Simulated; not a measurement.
Ge2Mo:

```
Mo Ge
1.0
    -1.66010    1.66010    4.09319
     1.66010   -1.66010    4.09319
     1.66010    1.66010   -4.09319
Mo Ge
1 2
Direct
  0.00000 0.00000 0.00000
  0.33833 0.33833 0.00000
  0.66167 0.66167 0.00000
```

The cell comes from a database or a generator and needn't be the stable form of this composition.

Program: an electronic-structure code. Alike in all runs: task single point; potentials or basis built-in PAW; no spin polarisation; cell as given; k mesh 6 × 6 × 6; smearing fermi-dirac 0.05 eV; the mesh is coarse, so values aren't converged.

**Question.** Order these runs on this cell by their pressure, lowest first.
A. level HF; cutoff (eV) 420
B. level r2SCAN0; cutoff (eV) 500
C. level PBE0; cutoff (eV) 420
D. level B3LYP; cutoff (eV) 420
E. level r2SCAN50; cutoff (eV) 500

**Answer.** E (-9.8 GPa), B (-5.1 GPa), C (-3.1 GPa), A (1.3 GPa), D (6.3 GPa).

Caveats: all runs use coarse meshes; the PAW data sets come from PBE, with cores solved anew for the run's functional, which leaves a small shift of forces and pressure; the thresholds are loose for stress.

Timing: 5 timed runs behind this (inputs of 3 atoms) took 27 to 58 s of wall time each (median 41 s), on one NVIDIA H100 GPU, with 2 threads of AMD EPYC 7R13 (Zen 3). Among them: PBE0 single point, 27 s; r2SCAN0 single point, 58 s. This isn't a like-for-like benchmark. The hosts were shared, so the times are rough. The program was a development build.
